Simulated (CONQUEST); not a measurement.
# BP (F-43m) in CONQUEST: equation of state

How stiff is BP in PBEsol, and what volume does it want? The cell is scaled to several volumes.

Program: CONQUEST 1.3. These are calculated values, not measurements. Logs are shortened: lines on timing, memory, paths and dates and some standing lists are left out, and cuts for length are marked.

**Measured values to compare with.**

From “Equation of state of single-crystal cubic boron phosphide”, 2014, arxiv:1407.1677, for a bulk crystal of BP at 300 K: bulk modulus 179 ± 1 GPa.

The runs below are set against these values where they give the same quantity.

**1. Starting point**

Symmetry: F-43m, No. 216, cubic system. The conventional cell has a = 4.538 Å, b = 4.538 Å, c = 4.538 Å, α = 90.00°, β = 90.00°, γ = 90.00°. P (site symmetry -43m) has 4 B at 1.97 Å as nearest neighbours. B (site symmetry -43m) has 4 P at 1.97 Å as nearest neighbours.

**2. Equation of state, PBEsol, 10.98 Å³/atom (volume scaled by 0.94)**

File Conquest_input:

```
IO.Title BP
IO.Coordinates coords.dat
IO.FractionalAtomicCoords T
IO.Iprint 2
IO.Iprint_init 1
General.NumberOfSpecies 2
General.PseudopotentialType hamann
AtomMove.TypeOfRun static
AtomMove.FullStress T
Grid.PointsAlongX 32
Grid.PointsAlongY 32
Grid.PointsAlongZ 48
DM.SolutionMethod diagon
Diag.MPMesh T
Diag.GammaCentred T
Diag.MPMeshX 8
Diag.MPMeshY 8
Diag.MPMeshZ 6
Diag.kT 0.00183747
minE.SCTolerance 1e-6
SC.MaxIters 100
IO.AtomChargeOutput T
%block ChemicalSpeciesLabel
1 30.970 P
2 10.810 B
%endblock
```

File coords.dat:

```
    5.9400620086     0.0000000000     0.0000000000
    0.0000000000     5.9400620086     0.0000000000
    0.0000000000     0.0000000000     8.4005162539
4
  0.0000000000   0.5000000000   0.2500000000 1 T T T
  0.5000000000   0.0000000000   0.7500000000 1 T T T
  0.0000000000   0.0000000000   0.0000000000 2 T T T
  0.5000000000   0.5000000000   0.5000000000 2 T T T
```

Potentials or basis: PseudoDojo NC PBEsol, DZP, grid of 32 × 32 × 48 points.

Command:

```console
> OMP_NUM_THREADS=1 Conquest
```

The program printed:

```text
Simulation cell dimensions:     5.9401 a0 x     5.9401 a0 x     8.4005 a0

      Atomic coordinates (a0)
         Atom         X         Y         Z  Species
            1    0.0000    2.9700    2.1001        1
            2    2.9700    0.0000    6.3004        1
            3    0.0000    0.0000    0.0000        2
            4    2.9700    2.9700    4.2003        2

         Monkhorst-Pack mesh:   8 x   8 x   6 gamma-centred
        This calculation includes non-local pseudopotentials,
         with a maximum core radius of      6.81425162

    Job title: BP
    Job to be run: static calculation

[... 5 lines left out ...]
      Using Fermi-Dirac smearing

    Integration grid size:     32 x   32 x   48

    Integration grid spacing:  0.186 a0 x 0.186 a0 x 0.175 a0

    Number of species:  2
    --------------------------------------------------------
    |   #  mass (au)  Charge (e)  SF Rad (a0)  NSF  Label  |
    --------------------------------------------------------
    |   1     30.970       5.000        7.054   13  P      |
    |   2     10.810       3.000        7.054   13  B      |
    --------------------------------------------------------
          SCF tolerance:                 0.00000100
          SCF iterations:               100

    LibXC version:  6. 2. 2
    Using the GGA functional Perdew, Burke & Ernzerhof SOL
    Using the GGA functional Perdew, Burke & Ernzerhof SOL

           radial cut-off to be used is taken to be max PAO cut-off radius for this species:    6.725484

           greatest ang. mom. for making density from PAOs:  2

           radial cut-off to be used is taken to be max PAO cut-off radius for this species:    6.814252

           greatest ang. mom. for making density from PAOs:  2
    Minimum blocs/proc is      768. Maximum blocs/proc is      768
    set_atom_dens: In set_atomic_density, electrons :      16.000000000000
 matrix_size & matrix_size_padH =           52          52

    Screened ion int: energy:     -12.748295052697 Ha

    new_SC_potl: Starting.  Tolerance:  0.10000E-05

    PulayMixSC: Starting Pulay mixing, A_up =  0.500 A_dn =  0.500
    PulayMixSC: Spin non-polarised calculation.
          Harris-Foulkes Energy            :       -19.815345199578466 Ha
          (TS=0 as O(N) or entropic contribution is negligible)
          DFT Total Energy                 :       -19.709296747600561 Ha
          Total number of electrons        :        15.999999999999428
    PulayMixSC: Pulay iteration     1 residual:              0.10685E-01
          Harris-Foulkes Energy            :       -19.760183054329769 Ha
          (TS=0 as O(N) or entropic contribution is negligible)
          DFT Total Energy                 :       -19.756063609919210 Ha
          Total number of electrons        :        16.000004731386007
    PulayMixSC: Pulay iteration     2 residual:              0.32448E-02
          Harris-Foulkes Energy            :       -19.757370956554389 Ha
          (TS=0 as O(N) or entropic contribution is negligible)
          DFT Total Energy                 :       -19.756982292396156 Ha
          Total number of electrons        :        16.000005627727674
    PulayMixSC: Pulay iteration     3 residual:              0.12389E-02
          Harris-Foulkes Energy            :       -19.757061819363322 Ha
          (TS=0 as O(N) or entropic contribution is negligible)
          DFT Total Energy                 :       -19.757055765584678 Ha
          Total number of electrons        :        16.000005950086468
    PulayMixSC: Pulay iteration     4 residual:              0.13967E-03
          Harris-Foulkes Energy            :       -19.757056929410595 Ha
          (TS=0 as O(N) or entropic contribution is negligible)
          DFT Total Energy                 :       -19.757056879480068 Ha
          Total number of electrons        :        16.000005694258622
    PulayMixSC: Pulay iteration     5 residual:              0.85899E-05
          Harris-Foulkes Energy            :       -19.757056901789223 Ha
          (TS=0 as O(N) or entropic contribution is negligible)
          DFT Total Energy                 :       -19.757056898845939 Ha
          Total number of electrons        :        16.000005684160133
    PulayMixSC: Pulay iteration     6 residual:              0.19377E-05
          Harris-Foulkes Energy            :       -19.757056899883143 Ha
          (TS=0 as O(N) or entropic contribution is negligible)
          DFT Total Energy                 :       -19.757056899881555 Ha
          Total number of electrons        :        16.000005692703986
    PulayMixSC: Pulay iteration     7 residual:              0.48244E-07
    PulayMixSC: Reached SCF tolerance of  0.48244E-07 after      7 iterations
      | Number of electrons      =        16.000006
      |* band energy as 2Tr[K.H] =        -7.512072496501319 Ha
      |  screened ion-ion energy =       -12.748295052696591 Ha
      |  Ha correction           =        -0.379964919607966 Ha
      |  XC correction           =         0.883276146184898 Ha
      |* Harris-Foulkes energy   =       -19.757056899883143 Ha
      |* DFT total energy        =       -19.757056899881555 Ha
      |  estimated accuracy      =        -0.000000000001588 Ha

    force: Forces on atoms (Ha/a0)
    force:  Atom   X              Y              Z
    force:     1   0.0000000000   0.0000000000   0.0000000000
    force:     2   0.0000000000   0.0000000000   0.0000000000
    force:     3  -0.0000000000  -0.0000000000  -0.0000000000
    force:     4  -0.0000000000   0.0000000000   0.0000000000

    force: Maximum force :        0.00000000(Ha/a0) on atom         4 in z direction
    force: Force Residual:        0.00000000 Ha/a0
    force: Total stress:        -12.12392173     0.00000000     0.00000000 GPa
                             0.00000000   -12.12392173     0.00000000
                             0.00000000     0.00000000   -12.08476939
    force: Average pressure:     12.11087095 GPa

    force: Finished force
    get_E_and_F: Change in energy during last step of electronic optimisation:  0.19061E-08

    BIBLIOGRAPHY: Please consider citing the following references in the conquest.bib file

    CONQUEST:         Bowler2002pt, Miyazaki2004, Nakata2020
    Basis:            Bowler2019
    DM:               Bowler:2006xr
    Pseudopotentials: Hamann2013, Bowler2019
    XC references from LibXC:
```

Run time: 1.8 min. Hardware: 1 thread of Intel Xeon Platinum 8259CL at 2.50GHz (Skylake/Cascade Lake), shared host; peak memory 0.54 GiB.

Results:

```
Free energy            : -537.6169 eV
Pressure               : 12.1 GPa
Band gap on the k mesh : 1.04 eV
Mulliken charges       : P +0.19; B -0.19 e
```

Caveat: Mulliken charges move with the basis; the basis of atomic orbitals isn't converged, which shifts pressures, moduli and gaps.

**3. Equation of state, PBEsol, 11.21 Å³/atom (volume scaled by 0.96)**

Conquest_input is that of step 2.

File coords.dat:

```
    5.9818948093     0.0000000000     0.0000000000
    0.0000000000     5.9818948093     0.0000000000
    0.0000000000     0.0000000000     8.4596767681
4
  0.0000000000   0.5000000000   0.2500000000 1 T T T
  0.5000000000   0.0000000000   0.7500000000 1 T T T
  0.0000000000   0.0000000000   0.0000000000 2 T T T
  0.5000000000   0.5000000000   0.5000000000 2 T T T
```

Potentials or basis: PseudoDojo NC PBEsol, DZP, grid of 32 × 32 × 48 points.

Command:

```console
> OMP_NUM_THREADS=1 Conquest
```

Wall time 1.7 min (1 thread of Intel Xeon Platinum 8259CL at 2.50GHz (Skylake/Cascade Lake), shared host); peak memory 0.52 GiB.

The run converged. Its results:

* Free energy: -537.6755 eV
* Pressure: 8.0 GPa
* Band gap on the k mesh: 1.06 eV
* Mulliken charges: P +0.17; B -0.17 e

Caveat: Mulliken charges move with the basis; the basis of atomic orbitals isn't converged, which shifts pressures, moduli and gaps.

**4. Equation of state, PBEsol, 11.45 Å³/atom (volume scaled by 0.98)**

Conquest_input is that of step 3.

File coords.dat:

```
    6.0231505600     0.0000000000     0.0000000000
    0.0000000000     6.0231505600     0.0000000000
    0.0000000000     0.0000000000     8.5180212103
4
  0.0000000000   0.5000000000   0.2500000000 1 T T T
  0.5000000000   0.0000000000   0.7500000000 1 T T T
  0.0000000000   0.0000000000   0.0000000000 2 T T T
  0.5000000000   0.5000000000   0.5000000000 2 T T T
```

Command:

```console
> OMP_NUM_THREADS=1 Conquest
```

Run time: 99 s. Hardware: 1 thread of Intel Xeon Platinum 8259CL at 2.50GHz (Skylake/Cascade Lake), shared host; peak memory 0.52 GiB.

It converged, with:

```yaml
Free_energy: -537.7111 eV
Pressure: 4.2 GPa
Band_gap_on_the_k_mesh: 1.09 eV
Mulliken_charges: P +0.15; B -0.15 e
```

Caveat: Mulliken charges move with the basis; the basis of atomic orbitals isn't converged, which shifts pressures, moduli and gaps; the run breaks the cell's symmetry a little.

**5. Equation of state, PBEsol, 11.68 Å³/atom**

Conquest_input is that of step 4.

File coords.dat:

```
    6.0638487578     0.0000000000     0.0000000000
    0.0000000000     6.0638487578     0.0000000000
    0.0000000000     0.0000000000     8.5755771536
4
  0.0000000000   0.5000000000   0.2500000000 1 T T T
  0.5000000000   0.0000000000   0.7500000000 1 T T T
  0.0000000000   0.0000000000   0.0000000000 2 T T T
  0.5000000000   0.5000000000   0.5000000000 2 T T T
```

Command:

```console
> OMP_NUM_THREADS=1 Conquest
```

Wall time 93 s (1 thread of Intel Xeon Platinum 8259CL at 2.50GHz (Skylake/Cascade Lake), shared host); peak memory 0.49 GiB.

It converged, with:

| Quantity | Value |
| --- | --- |
| Free energy | -537.7257 eV |
| Pressure | 0.9 GPa |
| Band gap on the k mesh | 1.11 eV |
| Mulliken charges | P +0.13; B -0.13 e |

Caveat: Mulliken charges move with the basis; the basis of atomic orbitals isn't converged, which shifts pressures, moduli and gaps.

**6. Equation of state, PBEsol, 11.92 Å³/atom (volume scaled by 1.02)**

Conquest_input is that of step 5.

File coords.dat:

```
    6.1040078670     0.0000000000     0.0000000000
    0.0000000000     6.1040078670     0.0000000000
    0.0000000000     0.0000000000     8.6323707104
4
  0.0000000000   0.5000000000   0.2500000000 1 T T T
  0.5000000000   0.0000000000   0.7500000000 1 T T T
  0.0000000000   0.0000000000   0.0000000000 2 T T T
  0.5000000000   0.5000000000   0.5000000000 2 T T T
```

Potentials or basis: PseudoDojo NC PBEsol, DZP, grid of 32 × 32 × 48 points.

Command:

```console
> OMP_NUM_THREADS=1 Conquest
```

The program printed:

```text
Simulation cell dimensions:     6.1040 a0 x     6.1040 a0 x     8.6324 a0

      Atomic coordinates (a0)
         Atom         X         Y         Z  Species
            1    0.0000    3.0520    2.1581        1
            2    3.0520    0.0000    6.4743        1
            3    0.0000    0.0000    0.0000        2
            4    3.0520    3.0520    4.3162        2

         Monkhorst-Pack mesh:   8 x   8 x   6 gamma-centred
        This calculation includes non-local pseudopotentials,
         with a maximum core radius of      6.81425162

    Job title: BP
    Job to be run: static calculation

[... 5 lines left out ...]
      Using Fermi-Dirac smearing

    Integration grid size:     32 x   32 x   48

    Integration grid spacing:  0.191 a0 x 0.191 a0 x 0.180 a0

    Number of species:  2
    --------------------------------------------------------
[... 59 lines left out ...]
          Harris-Foulkes Energy            :       -19.760882005198834 Ha
          (TS=0 as O(N) or entropic contribution is negligible)
          DFT Total Energy                 :       -19.760882005197747 Ha
          Total number of electrons        :        16.000021937882345
    PulayMixSC: Pulay iteration     7 residual:              0.40411E-07
    PulayMixSC: Reached SCF tolerance of  0.40411E-07 after      7 iterations
      | Number of electrons      =        16.000022
      |* band energy as 2Tr[K.H] =        -7.242561562008685 Ha
      |  screened ion-ion energy =       -13.024142436820323 Ha
      |  Ha correction           =        -0.345866439262178 Ha
      |  XC correction           =         0.851688790668989 Ha
      |* Harris-Foulkes energy   =       -19.760882005198834 Ha
      |* DFT total energy        =       -19.760882005197747 Ha
      |  estimated accuracy      =        -0.000000000001087 Ha

    force: Forces on atoms (Ha/a0)
    force:  Atom   X              Y              Z
    force:     1  -0.0000000000   0.0000000000  -0.0000000000
    force:     2   0.0000000000  -0.0000000000   0.0000000000
    force:     3  -0.0000000000   0.0000000000   0.0000000000
    force:     4   0.0000000000   0.0000000000   0.0000000000

    force: Maximum force :        0.00000000(Ha/a0) on atom         3 in z direction
    force: Force Residual:        0.00000000 Ha/a0
    force: Total stress:          2.35385537     0.00000000     0.00000000 GPa
                             0.00000000     2.35385537     0.00000000
                             0.00000000     0.00000000     2.40075194
    force: Average pressure:     -2.36948756 GPa

    force: Finished force
    get_E_and_F: Change in energy during last step of electronic optimisation:  0.20660E-08

    BIBLIOGRAPHY: Please consider citing the following references in the conquest.bib file

    CONQUEST:         Bowler2002pt, Miyazaki2004, Nakata2020
    Basis:            Bowler2019
    DM:               Bowler:2006xr
    Pseudopotentials: Hamann2013, Bowler2019
    XC references from LibXC:
```

It took 96 s on 1 thread of Intel Xeon Platinum 8259CL at 2.50GHz (Skylake/Cascade Lake), shared host; peak memory 0.5 GiB.

What came out:

```yaml
Free_energy: -537.7210 eV
Pressure: -2.4 GPa
Band_gap_on_the_k_mesh: 1.14 eV
Mulliken_charges: P +0.11; B -0.11 e
```

Caveat: Mulliken charges move with the basis; the basis of atomic orbitals isn't converged, which shifts pressures, moduli and gaps.

**7. Equation of state, PBEsol, 12.15 Å³/atom (volume scaled by 1.04)**

Conquest_input is that of step 6.

File coords.dat:

```
    6.1436453923     0.0000000000     0.0000000000
    0.0000000000     6.1436453923     0.0000000000
    0.0000000000     0.0000000000     8.6884266362
4
  0.0000000000   0.5000000000   0.2500000000 1 T T T
  0.5000000000   0.0000000000   0.7500000000 1 T T T
  0.0000000000   0.0000000000   0.0000000000 2 T T T
  0.5000000000   0.5000000000   0.5000000000 2 T T T
```

Command:

```console
> OMP_NUM_THREADS=1 Conquest
```

Run time: 98 s. Hardware: 1 thread of Intel Xeon Platinum 8259CL at 2.50GHz (Skylake/Cascade Lake), shared host; peak memory 0.49 GiB.

It converged, with:

```
Free energy            : -537.6982 eV
Pressure               : -5.3 GPa
Band gap on the k mesh : 1.16 eV
Mulliken charges       : P +0.10; B -0.10 e
```

Caveat: Mulliken charges move with the basis; the basis of atomic orbitals isn't converged, which shifts pressures, moduli and gaps.

**8. Equation of state, PBEsol, 12.38 Å³/atom (volume scaled by 1.06)**

Conquest_input is that of step 7.

File coords.dat:

```
    6.1827779468     0.0000000000     0.0000000000
    0.0000000000     6.1827779468     0.0000000000
    0.0000000000     0.0000000000     8.7437684255
4
  0.0000000000   0.5000000000   0.2500000000 1 T T T
  0.5000000000   0.0000000000   0.7500000000 1 T T T
  0.0000000000   0.0000000000   0.0000000000 2 T T T
  0.5000000000   0.5000000000   0.5000000000 2 T T T
```

Command:

```console
> OMP_NUM_THREADS=1 Conquest
```

It took 98 s on 1 thread of Intel Xeon Platinum 8259CL at 2.50GHz (Skylake/Cascade Lake), shared host; peak memory 0.48 GiB.

Results (log left out):

| Quantity | Value |
| --- | --- |
| Free energy | -537.6597 eV |
| Pressure | -7.8 GPa |
| Band gap on the k mesh | 1.19 eV |
| Mulliken charges | P +0.09; B -0.09 e |

Caveat: Mulliken charges move with the basis; the basis of atomic orbitals isn't converged, which shifts pressures, moduli and gaps.

**9. Equation of state, PBEsol**

Potentials or basis: PseudoDojo NC PBEsol, DZP, grid of 32 × 32 × 48 points.

This step only gathers the single runs of the series.

What came out:

- Equilibrium volume: 11.74 Å³/atom
- Bulk modulus: 163 GPa
- Pressure derivative of the bulk modulus: 3.4

Energy against volume, from the lowest point:
```
volume (Å³/atom)  energy (meV/atom)
          10.981              27.20
          11.214              12.54
          11.448               3.65
          11.682               0.00
          11.915               1.18
          12.149               6.88
          12.383              16.51
```

Caveat: the DZP basis gives volumes some 2 % larger than converged bases do, and moduli off by several per cent; the basis of atomic orbitals isn't converged, which shifts pressures, moduli and gaps.

**10. Against experiment**

Step 9. Measured bulk modulus of BP: 179 GPa (300 K; “Equation of state of single-crystal cubic boron phosphide”, 2014, arxiv:1407.1677). This calculation gives 163 GPa (-9.0 %). 3 values of this kind are on record (173 to 179 GPa); this one was drawn at random among those near their median, those with a stated uncertainty first. The fit is for a static lattice scaled at fixed shape and fixed fractional positions.
